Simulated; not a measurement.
# 64-atom supercell of diamond Si

Wanted: energy, pressure and frontier levels of the defect-free cell (PBEsol, HSE06 and r²SCAN).

All numbers are computed with an electronic-structure code (PAW, plane waves).

### Step 1. The system as built

64 atoms (64 Si); a = 10.866 Å, b = 10.866 Å, c = 10.866 Å, α = 90.00°, β = 90.00°, γ = 90.00°.

The runs, in order: (2) PBEsol single point at the Γ point alone, on 7 threads; (3) HSE06 single point at the Γ point alone, on 7 threads; (4) r²SCAN single point at the Γ point alone, on 7 threads.

### Step 2. PBEsol on the given atoms

The input, in.yaml:

```yaml
crystal:
  lattice:
    - [10.865579, 0.000000, 0.000000]
    - [0.000000, 10.865579, 0.000000]
    - [0.000000, 0.000000, 10.865579]
  atoms:
    - { symbol: Si, position: [0.000000, 0.000000, 0.000000] }
    - { symbol: Si, position: [0.000000, 0.000000, 0.500000] }
    - { symbol: Si, position: [0.000000, 0.500000, 0.000000] }
    - { symbol: Si, position: [0.000000, 0.500000, 0.500000] }
    - { symbol: Si, position: [0.500000, 0.000000, 0.000000] }
    - { symbol: Si, position: [0.500000, 0.000000, 0.500000] }
    - { symbol: Si, position: [0.500000, 0.500000, 0.000000] }
    - { symbol: Si, position: [0.500000, 0.500000, 0.500000] }
    - { symbol: Si, position: [0.125000, 0.125000, 0.125000] }
    - { symbol: Si, position: [0.125000, 0.125000, 0.625000] }
    - { symbol: Si, position: [0.125000, 0.625000, 0.125000] }
    - { symbol: Si, position: [0.125000, 0.625000, 0.625000] }
    - { symbol: Si, position: [0.625000, 0.125000, 0.125000] }
    - { symbol: Si, position: [0.625000, 0.125000, 0.625000] }
    - { symbol: Si, position: [0.625000, 0.625000, 0.125000] }
    - { symbol: Si, position: [0.625000, 0.625000, 0.625000] }
    - { symbol: Si, position: [0.250000, 0.250000, 0.000000] }
    - { symbol: Si, position: [0.250000, 0.250000, 0.500000] }
    - { symbol: Si, position: [0.250000, 0.750000, 0.000000] }
    - { symbol: Si, position: [0.250000, 0.750000, 0.500000] }
    - { symbol: Si, position: [0.750000, 0.250000, 0.000000] }
    - { symbol: Si, position: [0.750000, 0.250000, 0.500000] }
    - { symbol: Si, position: [0.750000, 0.750000, 0.000000] }
    - { symbol: Si, position: [0.750000, 0.750000, 0.500000] }
    - { symbol: Si, position: [0.375000, 0.375000, 0.125000] }
    - { symbol: Si, position: [0.375000, 0.375000, 0.625000] }
    - { symbol: Si, position: [0.375000, 0.875000, 0.125000] }
    - { symbol: Si, position: [0.375000, 0.875000, 0.625000] }
    - { symbol: Si, position: [0.875000, 0.375000, 0.125000] }
    - { symbol: Si, position: [0.875000, 0.375000, 0.625000] }
    - { symbol: Si, position: [0.875000, 0.875000, 0.125000] }
    - { symbol: Si, position: [0.875000, 0.875000, 0.625000] }
    - { symbol: Si, position: [0.250000, 0.000000, 0.250000] }
    - { symbol: Si, position: [0.250000, 0.000000, 0.750000] }
    - { symbol: Si, position: [0.250000, 0.500000, 0.250000] }
    - { symbol: Si, position: [0.250000, 0.500000, 0.750000] }
    - { symbol: Si, position: [0.750000, 0.000000, 0.250000] }
    - { symbol: Si, position: [0.750000, 0.000000, 0.750000] }
    - { symbol: Si, position: [0.750000, 0.500000, 0.250000] }
    - { symbol: Si, position: [0.750000, 0.500000, 0.750000] }
    - { symbol: Si, position: [0.375000, 0.125000, 0.375000] }
    - { symbol: Si, position: [0.375000, 0.125000, 0.875000] }
    - { symbol: Si, position: [0.375000, 0.625000, 0.375000] }
    - { symbol: Si, position: [0.375000, 0.625000, 0.875000] }
    - { symbol: Si, position: [0.875000, 0.125000, 0.375000] }
    - { symbol: Si, position: [0.875000, 0.125000, 0.875000] }
    - { symbol: Si, position: [0.875000, 0.625000, 0.375000] }
    - { symbol: Si, position: [0.875000, 0.625000, 0.875000] }
    - { symbol: Si, position: [0.000000, 0.250000, 0.250000] }
    - { symbol: Si, position: [0.000000, 0.250000, 0.750000] }
    - { symbol: Si, position: [0.000000, 0.750000, 0.250000] }
    - { symbol: Si, position: [0.000000, 0.750000, 0.750000] }
    - { symbol: Si, position: [0.500000, 0.250000, 0.250000] }
    - { symbol: Si, position: [0.500000, 0.250000, 0.750000] }
    - { symbol: Si, position: [0.500000, 0.750000, 0.250000] }
    - { symbol: Si, position: [0.500000, 0.750000, 0.750000] }
    - { symbol: Si, position: [0.125000, 0.375000, 0.375000] }
    - { symbol: Si, position: [0.125000, 0.375000, 0.875000] }
    - { symbol: Si, position: [0.125000, 0.875000, 0.375000] }
    - { symbol: Si, position: [0.125000, 0.875000, 0.875000] }
    - { symbol: Si, position: [0.625000, 0.375000, 0.375000] }
    - { symbol: Si, position: [0.625000, 0.375000, 0.875000] }
    - { symbol: Si, position: [0.625000, 0.875000, 0.375000] }
    - { symbol: Si, position: [0.625000, 0.875000, 0.875000] }
kpoints:
  mp_grid: { grid: [1, 1, 1] }
hamiltonian:
  xc: pbesol
scf:
  occupations: { method: fermi_dirac, width: 0.01 }
output:
  forces: true
  eigenvalues: true
  stress: true
  populations: true
  eigenstates: { kpoints: [[0, 0, 0]], e_range: [-6.0, 6.0], localisation: true }
```

### Step 3. HSE06 on the same atoms

Edit in.yaml of step 2 so:

```diff
@@ -73,3 +73,3 @@
 hamiltonian:
-  xc: pbesol
+  xc: hse06
 scf:
@@ -79,3 +79,2 @@
   eigenvalues: true
-  stress: true
   populations: true
```

### Step 4. Single point with r²SCAN

Edit in.yaml of step 3 so:

```diff
@@ -73,3 +73,3 @@
 hamiltonian:
-  xc: hse06
+  xc: r2scan
 scf:
```

**Question.** What will these runs give? Wanted: for each run, top filled to lowest empty; energy; pressure.

The runs gave:

| level | time | top filled to lowest empty (eV) | energy (eV/atom) | pressure (GPa) |
| --- | --- | --- | --- | --- |
| PBEsol | 9.4 s (7 CPU threads) | 0.57 | -621.3805 | 0.93 |
| HSE06 | 2.3 min (7 CPU threads) | 1.32 | -636.1972 | - |
| r²SCAN | 14 s (7 CPU threads) | 0.89 | -638.9633 | - |

**What this shows.** At the same k points, PBEsol gives a spacing 0.75 eV smaller and r²SCAN gives a spacing 0.43 eV smaller than the 1.32 eV of HSE06. Measured gap of Si64: 1.12 eV (indirect; 300 K; “Enhanced near-infrared absorber: two-step fabricated structured black silicon and its device application”, 2018, pmc:6179974). PBEsol gives 0.57 eV (-49.4 %). 3 values of this kind are on record (1.1 to 1.1692 eV); this one was drawn at random among those near their median. Other levels miss it by +18 % (HSE06), -21 % (r²SCAN). The calculated gaps hold no lattice vibrations or excitons. The price of HSE06 is about 14 times the time of PBEsol here. With one k point the spacing samples only the states that fold onto it, so it can exceed the gap over the zone.

**Sources of the measured values.**

“Enhanced near-infrared absorber: two-step fabricated structured black silicon and its device application”, 2018, pmc:6179974 reports, for a bulk crystal of Si64 at 300 K: band gap 1.12 eV (indirect).

Wall time of the runs with 64 atoms in the input: PBEsol single point, 9.4 s; r2SCAN single point, 14 s; HSE06 single point, 2.3 min. They ran on 7 threads (processor not recorded). The times give a sense of scale, and aren't a controlled comparison. The program was a development build.
